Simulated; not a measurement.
V2Pb3O8: field gradients at two levels of theory

Cell: a structure deposited in the COD whose atoms were relaxed with PBE, the cell held.

```cif
data_V2Pb3O8
_symmetry_space_group_name_H-M 'R-3m:H'
_symmetry_Int_Tables_number 166
_cell_length_a 5.9819
_cell_length_b 5.9819
_cell_length_c 20.4781
_cell_angle_alpha 90.000
_cell_angle_beta 90.000
_cell_angle_gamma 120.000
loop_
_atom_site_label
_atom_site_type_symbol
_atom_site_symmetry_multiplicity
_atom_site_Wyckoff_symbol
_atom_site_fract_x
_atom_site_fract_y
_atom_site_fract_z
V V 6 c 0.0000 0.0000 0.4025
Pb3 Pb 3 a 0.0000 0.0000 0.0000
Pb4 Pb 6 c 0.0000 0.0000 0.2056
O6 O 6 c 0.0000 0.0000 0.3188
O8 O 18 h 0.8408 0.6816 0.4295
```

One atom of each set is listed; the run and its k-mesh use a cell of 13 atoms with edges of 7.65, 7.65, 7.65 Å.

First run. The numbers come from a DFT calculation (PBE, plane waves and PAW, scalar-relativistic, 420 eV cutoff, Γ-centred 5×5×5 k-points, Fermi–Dirac smearing 0.02 eV).

```csv
site,V_zz (10²¹ V/m²),η
V,0.61,0.00
Pb3,-21.1,0.00
Pb4,-32.0,0.00
O6,3.72,0.00
O8,-0.93,0.31
```

Second run. The same atoms and settings, except that the functional is r2SCAN and the cutoff is 500 eV.

Task: Given the first result, estimate the second.

Result: 

```
site    V_zz     η  change of V_zz
   V    0.55  0.00           -0.06
 Pb3  -19.91  0.00           +1.22
 Pb4   -31.9  0.00           +0.13
  O6    3.87  0.00           +0.15
  O8   -1.09  0.63           -0.16
```

The largest change of V_zz is on Pb3, from -21.1 to -19.91. In per cent, |V_zz| changes by -10 on V, -6 to 0 on Pb, +4 to +16 on O (all sites that start above 0.5). Where |V_zz| stays above 0.1, η moves most on O8, from 0.31 to 0.63.

Spin–orbit coupling is left out, which by the program's warning shifts gradients at and beside heavy atoms such as Pb by some per cent, and by up to a factor of two. The database positions were far from equilibrium, so the relaxed structure may not be the compound's real one.
For the second run: At this cell the r2SCAN pressure is -8 GPa, so with r2SCAN the cell would shrink if it were relaxed. The entry's cell may itself be off. The largest force is 0.4 eV/Å, so the atoms aren't at the calculated equilibrium and relaxing them would move these values.

Of two timed runs behind this (inputs of 13 atoms), the shorter needed 57 s of wall time and the longer 2.2 min, on one thread of Arm Neoverse V2. Launch command: `dft run input.yaml --threads 1 --pin off --max-ram 2560MiB --backend cpu --events-out ev --progress --plain --runs-dir out`. The hosts were shared with other jobs. The program was a development build.
